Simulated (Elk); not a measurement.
## RbH under changes of volume

One of the cells (28.053 Å³/atom); the others are scaled copies at fixed shape and fractional positions:

```
CELL_PARAMETERS angstrom
0.00000 3.03849 3.03849
3.03849 0.00000 3.03849
3.03849 3.03849 0.00000
ATOMIC_POSITIONS crystal
Rb 0.00000 0.00000 0.00000
H 0.50000 0.50000 0.50000
```

```yaml
Program: Elk 11.2.3 (patched build)
Functional: PBEsol
Potentials_or_basis: APW+lo converged
rgkmax: 10
k_mesh: 8 × 8 × 8
Occupations: fermi-dirac, width 0.05 eV
Spin: no spin polarisation
```

| volume (Å³/atom) | energy over the lowest point (meV/atom) | gap on the mesh (eV) |
| --- | --- | --- |
| 25.852 | 0.00 | 2.69 |
| 26.402 | 0.17 | 2.71 |
| 26.953 | ? | ? |
| 28.053 | 5.41 | 2.74 |
| 28.603 | 8.49 | 2.75 |
| 29.153 | 12.12 | 2.76 |

**Question.** What does the run at 26.953 Å³/atom give?

**Answer.** Energy over the lowest point 1.19 meV/atom; gap on the mesh 2.72 eV.

Worked out: A Birch-Murnaghan fit of order 3 (a polynomial in V^(-2/3)) to the other rows has its minimum at 26.02 Å³/atom with B0 = V·E''(V) = 12.5 GPa and B' = 3.9. It gives 1.18 meV/atom at 26.953 Å³/atom, against the run's 1.19. A straight line through the other rows of the gap, of slope 0.559 eV per unit of ln V (its deformation potential), gives 2.72 eV, against the run's 2.72.

Energies are extrapolated to zero smearing.

A mesh can miss the band edges. Spin-orbit coupling on Rb is left out.

Cost: 6 timed runs behind this (PBEsol equation of state; inputs of 2 atoms) needed 38 to 43 s of wall time each (median 41 s), on 4 threads of Intel Xeon Platinum 8488C (Sapphire Rapids). Launch command: `OMP_NUM_THREADS=4 elk`. The hosts were shared, so the times are rough.
